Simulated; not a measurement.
Cell and atoms are relaxed with the symmetry kept. Start:

```
Nb Rh
1.0
     3.85700    0.00000    0.00000
     0.00000    3.85700    0.00000
     0.00000    0.00000    3.85700
Nb Rh
1 3
Direct
  0.00000 0.00000 0.00000
  0.00000 0.50000 0.50000
  0.50000 0.00000 0.50000
  0.50000 0.50000 0.00000
```

The calculation used DFT PBE, scalar-relativistic, plane waves, PAW.

Settings: cutoff 420 eV, Γ-centred mesh 12×12×12 on the computed 4-atom cell, Gaussian smearing of 0.10 eV; no spin polarisation.

Q: What does it relax to?

A: The volume increases by 0.39 Å³/atom to 14.73 Å³/atom, and the energy falls by 8.5 meV/atom. Final structure:
```yaml
crystal:
  lattice:
    - [3.89161, 0.00000, 0.00000]
    - [0.00000, 3.89161, 0.00000]
    - [0.00000, 0.00000, 3.89161]
  atoms:
    - { symbol: Nb, position: [0.00000, 0.00000, 0.00000] }
    - { symbol: Rh, position: [0.00000, 0.50000, 0.50000] }
    - { symbol: Rh, position: [0.50000, 0.00000, 0.50000] }
    - { symbol: Rh, position: [0.50000, 0.50000, 0.00000] }
```

Course of the relaxation (steps run on the plane waves of an earlier cell, and the basis is chosen afresh near the end, so energy and pressure can step there; trial steps that raised the energy were taken back; energies are free energies):

| step | E − E_final (meV/atom) | P (GPa) | V (Å³/atom) |
| --- | --- | --- | --- |
| 1 | 8.5 | 7.20 | 14.34 |
| 2 | 13.0 | -7.74 | 15.23 |
| 3 | 0.3 | -0.43 | 14.76 |
| 4 | 0.2 | 0.00 | 14.73 |
| 5 | 0.0 | -0.01 | 14.73 |

Cost: 1 run of about 0.51 core-minutes, on Intel Xeon 6975P-C (Granite Rapids) (shared hosts).